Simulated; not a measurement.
Ta2Se:

```xyz
6
Lattice="3.3750 0.0000 0.0000 0.0000 3.3750 0.0000 0.0000 0.0000 9.8320" Properties=species:S:1:pos:R:3 pbc="T T T"
Ta    0.0000    1.6875    9.0690
Ta    1.6875    0.0000    0.7630
Ta    0.0000    1.6875    2.4059
Ta    1.6875    0.0000    7.4261
Se    0.0000    1.6875    6.2286
Se    1.6875    0.0000    3.6034
```

Base run:

```yaml
Program: an electronic-structure code
Functional: r2SCAN
Potentials_or_basis: built-in PAW
Cutoff: "500 eV (not typed: the program's choice for these potentials)"
k_mesh: 8 × 8 × 3
Occupations: fermi-dirac, width 0.05 eV
Spin: no spin polarisation
Hubbard_terms: Ta d U = 6 eV
```

Its results: band gap on the k mesh none (metal or under the smearing width); pressure 10.0 GPa; largest force 1.612 eV/Å.

Q: The run is repeated on the same cell with these changes: hubbard terms from Ta d U = 6 eV to none; hubbard projectors from ortho-atomic (the default) to none. What comes out?

A: Band gap on the k mesh none (metal or under the smearing width); pressure 0.7 GPa; largest force 0.154 eV/Å.

Caveats: spin-orbit coupling is left out, which moves the levels of the heavy elements; the PAW data sets come from PBE, with cores solved anew for the run's functional, which leaves a small shift of forces and pressure; U without spin polarisation on a metal has little footing (some runs); forces of over 1 eV/Å show positions far from the minimum, so gaps and moduli don't describe the material at rest (some runs).

Wall time of the runs with 6 atoms in the input: r2SCAN+U band structure, 50 s; r2SCAN band structure, 57 s. They ran on 2 threads of Arm Neoverse V1. Launch command: `dft run input.yaml --threads 2 --pin off --max-ram 5632MiB --backend cpu --events-out ev --progress --plain --runs-dir out`. The times give a sense of scale, and aren't a controlled comparison. The hosts were shared with other jobs. The program was a development build.
